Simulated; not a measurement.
input.yaml

```yaml
crystal:
  lattice:
    - [2.9492651828, 1.7027590472, 4.618544918]
    - [-2.9492651828, 1.7027590472, 4.618544918]
    - [0.0, -3.4055180944, 4.618544918]
  atoms:
    - { symbol: Rh, position: [0.5, 0.0, 0.0] }
    - { symbol: Rh, position: [0.0, 0.0, 0.5] }
    - { symbol: Rh, position: [0.0, 0.5, 0.0] }
    - { symbol: Pb, position: [0.5, 0.5, 0.5] }
    - { symbol: Pb, position: [0.0, 0.0, 0.0] }
    - { symbol: S, position: [0.7311229109, 0.7311229109, 0.7311229109] }
    - { symbol: S, position: [0.2688770891, 0.2688770891, 0.2688770891] }
basis:
  ecutwfc: 420
kpoints:
  mp_grid: { grid: [9, 9, 9] }
hamiltonian:
  xc: pbe
scf:
  occupations: { method: gaussian, width: 0.1 }
output:
  forces: true
  stress: true
  eigenvalues: true
```

It can be run as
```bash
dft run input.yaml --threads 1 --pin off --backend cpu --events-out ev --progress --plain --runs-dir out  # memory cap (--max-ram) not shown
```

Method: DFT PBE, scalar-relativistic, plane waves, PAW.

From the run's log, abridged:

```
Pseudopotentials: kind: paw
Pseudopotential: Rh, paw, valence charge 17, recommended cutoff 420 eV (normal)
Pseudopotential: Pb, paw, valence charge 14, recommended cutoff 420 eV (normal)
Pseudopotential: S, paw, valence charge 6, recommended cutoff 420 eV (normal)
Functional definition: PBE
Crystal: 7 atoms, lattice volume = 139.163 Å³
Basis set: ecut = 420 eV, 2709 PW (Γ), exchange–correlation on 80×80×80 points (8 copies of the dense FFT grid, shifted against one another)
Bands: 55, of which v1, the nominal top of the filled ones, is band 46 counted from 1 (45 counted from 0)
Symmetry: 12 space group operations
Space group: R-3m (ITA 166), of the structure as read, at distance tolerance 5.2e-5 Å
k-points: 85 of 729
Initial density: superposition of atomic densities (neutral atoms: chi_scale 0, normalization atom), corrected by the library's trained network
Initial wavefunctions: pseudopotential atomic-orbital guess
Functional: x = pbe(κ = 0.804, μ = 0.21951497), c = pbe(β = 0.06672455)
SCF iter   1: F=—  HF=-44827.669530 eV  |F-HF|=—  |Δ(HF+E_count)|=         —  Δρ=5.71e-3  dr2=3.50e-2  ethr=1.77e-3  ⟨swp⟩=7.1  Hψ=18544  notcnv=0  defer=3
SCF iter   2: F=—  HF=-44827.665175 eV  |F-HF|=—  |Δ(HF+E_count)|=   4.35e-3  Δρ=2.89e-3  dr2=1.26e-2  ethr=3.85e-5  ⟨swp⟩=2.1  Hψ=6421  notcnv=0  defer=5
SCF iter   3: F=—  HF=-44827.663275 eV  |F-HF|=—  |Δ(HF+E_count)|=   1.90e-3  Δρ=5.90e-4  dr2=5.21e-4  ethr=1.39e-5  ⟨swp⟩=2.0  Hψ=6371  notcnv=0  defer=5
SCF iter   4: F=—  HF=-44827.663183 eV  |F-HF|=—  |Δ(HF+E_count)|=   9.21e-5  Δρ=2.41e-4  dr2=1.21e-4  ethr=5.73e-7  ⟨swp⟩=2.5  Hψ=7044  notcnv=0  defer=5
SCF iter   5: F=—  HF=-44827.663159 eV  |F-HF|=—  |Δ(HF+E_count)|=   2.41e-5  Δρ=6.62e-5  dr2=1.31e-5  ethr=1.34e-7  ⟨swp⟩=2.4  Hψ=6009  notcnv=0  defer=5
SCF iter   6: F=—  HF=-44827.663157 eV  |F-HF|=—  |Δ(HF+E_count)|=   1.22e-6  Δρ=2.52e-5  dr2=9.55e-7  ethr=1.44e-8  ⟨swp⟩=2.0  Hψ=6313  notcnv=0  defer=5
SCF iter   7: F=—  HF=-44827.663158 eV  |F-HF|=—  |Δ(HF+E_count)|=   9.17e-8  Δρ=7.53e-6  dr2=1.34e-7  ethr=1.05e-9  ⟨swp⟩=2.2  Hψ=6154  notcnv=0  defer=5
SCF iter   8: F=-44827.663158 eV  HF=-44827.663158 eV  |F-HF|=9.96e-9  |Δ(HF+E_count)|=   5.00e-8  Δρ=3.33e-6  dr2=2.34e-8  ethr=1.10e-10  ⟨swp⟩=9.6  Hψ=19805  notcnv=0
SCF 1 converged in 8 iterations: F = -44827.663158 eV  dr2 = 2.34e-8
SCF converged after 8 iterations
Free energy (F): -44827.663158 eV
Harris-Foulkes:  -44827.663158 eV  (|F-HF|=9.96e-9)
Internal energy: -44827.635381 eV  (E = F + TS)
E sigma→0 (E₀):  -44827.649269 eV
Entropy (-TS):   -0.027777 eV (-3.968 meV/atom)
Fermi energy:    13.171742 eV
--- Per-component energies (eV) ---
  E_band       = -655.601991
  E_kinetic    = 2528.587227
  E_local      = -10006.461156  (includes V_loc(G=0)·N_el)
  E_nonlocal   = 1827.252888
  E_hartree    = 3889.632903
  E_xc         = -1302.971064
  E_vxc        = -1277.997505  (∫ρ·V_xc dr)
  E_paw        = -32781.263320  (= ΣΔE_a)
  E_vpaw       = -1506.266266  (= ΣTr[D̂ρ^β])
  E_aug_tail   = 0.002772  (compensation charges beyond the density's cutoff)
  E_ewald      = -8982.415631
  E_smearing   = -0.027777  (= −TS)
--- Forces (eV/Å), atoms counted from 1 ---
  atom   1  Rh     0.00000000     0.00000000     0.00000000
  atom   2  Rh     0.00000000     0.00000000     0.00000000
  atom   3  Rh     0.00000000     0.00000000     0.00000000
  atom   4  Pb     0.00000000     0.00000000     0.00000000
  atom   5  Pb     0.00000000     0.00000000     0.00000000
  atom   6  S      0.00000000     0.00000000    -3.15167708
  atom   7  S      0.00000000     0.00000000     3.15167708
--- Stress (GPa, compression-positive) ---
        4.160226       0.000000       0.000000
        0.000000       4.160226       0.000000
        0.000000       0.000000       8.152500
  P = ⅓ Tr σ = 5.4910 GPa (54.910 kbar)
--- Band table (eV; the first three rows and the last of 85) ---
  k-point 0: bands = ["-65.2474", "-65.2292", "-65.2292", "-33.6645", "-33.5009", "-33.5009", "-33.0807", "-33.0396", "-33.0396", "-32.9783", "-32.9783", "-32.9267", "-3.8332", "-3.8243", "-3.8243", "-3.8157", "-3.8157", "-3.7707", "-3.7530", "-3.7530", "-3.7131", "-3.7131", "-1.4634", "0.2102", "3.5995", "4.8200", "6.7839", "6.7839", "6.8726", "9.4924", "9.6273", "9.6273", "9.8652", "9.8652", "10.7654", "10.8577", "10.8577", "11.3245", "11.3245", "11.4315", "11.4424", "11.4424", "11.8061", "11.8487", "11.8487", "12.5888", "12.9869", "14.2484", "14.2484", "14.3335", "15.7164", "15.7164", "16.2727", "18.2302", "18.2302"]
  k-point 1: bands = ["-65.2469", "-65.2297", "-65.2292", "-33.6599", "-33.5049", "-33.5006", "-33.0793", "-33.0398", "-33.0381", "-32.9804", "-32.9783", "-32.9287", "-3.8314", "-3.8226", "-3.8209", "-3.8136", "-3.8133", "-3.7700", "-3.7527", "-3.7520", "-3.7154", "-3.7150", "-1.4189", "0.1579", "3.6374", "4.8062", "6.8280", "6.8378", "6.9067", "9.3011", "9.5259", "9.5558", "9.7562", "9.8078", "10.6705", "10.8679", "10.8977", "11.0086", "11.2099", "11.2272", "11.4472", "11.6795", "11.8191", "11.9321", "12.0764", "12.9044", "13.0735", "14.2458", "14.2975", "14.4322", "15.7114", "15.7802", "16.2889", "18.4249", "18.4287"]
  k-point 2: bands = ["-65.2455", "-65.2311", "-65.2292", "-33.6469", "-33.5162", "-33.4998", "-33.0755", "-33.0405", "-33.0339", "-32.9861", "-32.9781", "-32.9342", "-3.8269", "-3.8196", "-3.8141", "-3.8054", "-3.8048", "-3.7677", "-3.7524", "-3.7500", "-3.7217", "-3.7200", "-1.2897", "0.0099", "3.7440", "4.7483", "6.9560", "7.0112", "7.0183", "8.9048", "9.1711", "9.2196", "9.7253", "9.7833", "10.1654", "10.6141", "10.7464", "10.8206", "11.1851", "11.4810", "11.5040", "11.8588", "11.9305", "11.9410", "12.3591", "13.1614", "13.3219", "14.0251", "14.4526", "15.0935", "15.6974", "16.0450", "16.4208", "18.9585", "18.9682"]
  k-point 84: bands = ["-65.2469", "-65.2297", "-65.2292", "-33.6600", "-33.5049", "-33.5006", "-33.0804", "-33.0400", "-33.0383", "-32.9806", "-32.9784", "-32.9287", "-3.8329", "-3.7922", "-3.7921", "-3.7729", "-3.7689", "-3.7580", "-3.7563", "-3.7487", "-3.7454", "-3.7424", "-1.0862", "-0.1561", "3.9977", "4.5570", "6.9647", "7.0077", "7.1663", "8.4904", "8.9677", "9.0129", "9.2932", "9.6455", "9.6533", "9.8769", "10.2030", "11.0459", "11.1795", "11.2147", "11.6720", "11.7074", "11.7634", "12.5534", "12.7665", "13.4711", "13.9635", "14.2748", "14.6910", "15.2334", "17.1502", "17.1655", "18.4672", "19.4059", "19.9402"]
```

The calculation finished and met its thresholds.

Spin–orbit coupling is left out, which can shift energies with elements as heavy as these. Spin polarisation was left out, and a magnetic state may lie lower.

Timing: the PBE single point behind this (7 atoms in its input) took 18 s of wall time on one thread (processor not recorded). The program was a development build.
